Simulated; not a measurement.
# SiOs as a strained film

These are results of an electronic-structure code, DFT r2SCAN, scalar-relativistic, plane waves, PAW, not measurements. Run with 500 eV cutoff, 14×14×14 k-mesh, Gaussian smearing of 0.10 eV, no spin polarisation.

The relaxed crystal:

```xyz
2
Lattice="2.9356 0.0000 0.0000 0.0000 2.9356 0.0000 0.0000 0.0000 2.9356" Properties=species:S:1:pos:R:3 pbc="T T T"
Si    1.4678    1.4678    1.4678
Os    0.0000    0.0000    0.0000
```

The a-b plane is strained alike in both directions, as on a substrate, while c and the atoms relax within the symmetry that the strain leaves. Stress is positive in compression; energies are free energies at the smearing used, per atom. In a metal the modulus and the response of c depend on the k mesh and the smearing, and in simple metals such as Al they can be off by tens of per cent.

Spin–orbit coupling is left out, which can shift energies with elements as heavy as these.

```tsv
strain (%)	c (Å)	σ in plane (GPa)	ΔE (meV/atom)
-6.0	3.0900	45.38	219.91
-4.0	3.0128	31.96	95.98
-2.0	2.9701	15.06	23.07
+0.0	2.9356	0.00	0.00
+2.0	2.9068	-12.88	20.92
+4.0	2.8832	-23.77	80.34
+6.0	2.8614	-32.47	172.19
```

Task: Get the biaxial modulus twice, from the stresses and from the energies of the innermost pair.

Result: From stress: M = −Δσ/Δε = (15.06 − (-12.88)) / 0.040 = 698 GPa. Two in-plane directions each store σε/2, so the energy density is Mε²: M = (mean ΔE)/(V ε²) = 21.99 meV / (12.650 Å³ × 0.020²) × 0.16022 GPa Å³/meV = 696 GPa. The two agree.

Task: How well does Mε², with M from the stresses, predict the outermost points?

Result: 198.5 meV predicted against 219.9 computed at -6.0 %; 198.5 meV predicted against 172.2 computed at +6.0 %. Compression costs more than stretching, the usual sign of bonds that stiffen as they shorten.

Task: How does c respond, and up to what thickness can a film with 1 % or 2 % misfit stay coherent on a thick substrate?

Result: c answers with ε_c = −0.54 ε. In an isotropic solid that ratio is 2ν/(1 − ν), so ν = r/(2 + r) = 0.21. A film of thickness h stores Mε²h per area, 69.8 mJ/m² per nm at 1 %. The Matthews–Blakeslee balance for pure edge misfit dislocations, h = b/(8πf(1 + ν)) × (ln(h/b) + 1), with b taken as the in-plane vector a = 2.94 Å, solved by iteration, gives 3.3 nm at f = 1 % and 1.1 nm at 2 %. This is an isotropic estimate in which the moduli cancel; the real Burgers vector, glide system, anisotropy and slow kinetics can shift it by a factor of a few, mostly upward.

Wall-clock times with 2 atoms in the input, where recorded: r2SCAN single point, 6.6 s; r2SCAN cell relaxation (6 runs), 29 to 43 s each. They ran on one thread (processor not recorded). Each time covers all that its run computed. The program was a development build.
